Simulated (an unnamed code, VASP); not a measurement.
# TaS2 in VASP and in the unnamed code

```
Ta S
1.0
     3.35000    0.00000    0.00000
    -1.67500    2.90119    0.00000
     0.00000    0.00000    5.86000
Ta S
1 2
Direct
  0.00000 0.00000 0.00000
  0.66667 0.33333 0.75000
  0.33333 0.66667 0.25000
```

Alike in both runs: task single point; functional PBE; k mesh 9 × 9 × 5; occupations gaussian, width 0.026 eV; no spin polarisation.

|  | VASP | unnamed code |
| --- | --- | --- |
| version | VASP 6.6.1 | unnamed code |
| potentials or method | VASP PAW PBE potentials, release 64 (Ta_pv, S) | unnamed-code PAW |
| plane-wave cutoff (eV) | 520 | 420 |
| valence electrons in the cell | 23 | 25 |

```csv
,VASP,unnamed code,unnamed code less VASP
gap on the k mesh at the Fermi level (eV),none,none,-
pressure (GPa),9.1,9.1,0.00
largest component of the traceless stress (GPa),3.41,3.34,-0.069
rms of the force components (eV/Å),0.594,0.588,-0.0059
```

Atom by atom the forces differ by 0.006 eV/Å (rms over components). A gap of «none» marks a metal or a gap that the smearing closes. The two sets of potentials don't hold the same shells in valence.

Caveats: this functional lacks dispersion, which binds the layers, so the pressure and a relaxed spacing across them are unreliable; forces of over 1 eV/Å show positions far from the minimum, so gaps and moduli don't describe the material at rest. The runs have no spin-orbit coupling, so splittings on Ta are missing.

Cost of the runs:

- unnamed code: 3.7 s of wall time on 2 threads of an Intel Xeon at 2.5 GHz (Skylake/Cascade Lake), started by `dft run input.yaml --threads 2 --pin off --max-ram 5632MiB --backend cpu --events-out ev --progress --plain --runs-dir out`.

Each time is that of a single run on a host shared with other jobs, which can slow it. A run may also have computed things that aren't shown. The unnamed code was a development build. These times show the scale of the cost.
